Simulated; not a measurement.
Level of theory: DFT PBE, scalar-relativistic, plane waves, PAW. All cells share a 420 eV cutoff and Γ-centred k meshes spaced about 0.3 Å⁻¹ or finer (0.25 for metals, 2π included). No spin polarisation.

A is a structure of YbZn on record, a cell as deposited in COD. B is the lowest cell that a search over 31 trial structures found without seeing A, relaxed at this level.

A.

Space group Pm-3m (No. 221). a = 3.629 Å, b = 3.629 Å, c = 3.629 Å, α = 90.00°, β = 90.00°, γ = 90.00°
| atom | site | symmetry | x | y | z |
| --- | --- | --- | --- | --- | --- |
| Yb | 1a | m-3m | 0.0000 | 0.0000 | 0.0000 |
| Zn | 1b | m-3m | 0.5000 | 0.5000 | 0.5000 |

B.

Space group Pm-3m (No. 221). a = 3.588 Å, b = 3.588 Å, c = 3.588 Å, α = 90.00°, β = 90.00°, γ = 90.00°
```
atom  site  symmetry       x       y       z
  Yb    1b      m-3m  0.5000  0.5000  0.5000
  Zn    1a      m-3m  0.0000  0.0000  0.0000
```

Question: Relax A in the same way. Is it the structure of B, and which is lower?

Answer: A relaxes into the same structure; its volume changes by −3.3 % to 23.10 Å³/atom. The two are level, and the search found it.

The 4f shell of Yb is treated without a Hubbard U.

Some candidate types were left out of the draw beforehand, so a known form may be missing.

Time and hardware: of two of the runs behind this (PBE cell relaxation; inputs of 2 atoms), the shorter took 22 s of wall time and the longer 33 s, on one thread of Intel Xeon at 2.7 GHz. Launch command: `dft run input.yaml --threads 1 --pin off --max-ram 2560MiB --backend cpu --events-out ev --progress --plain --runs-dir out`. The hosts were shared, and the program was a development build.
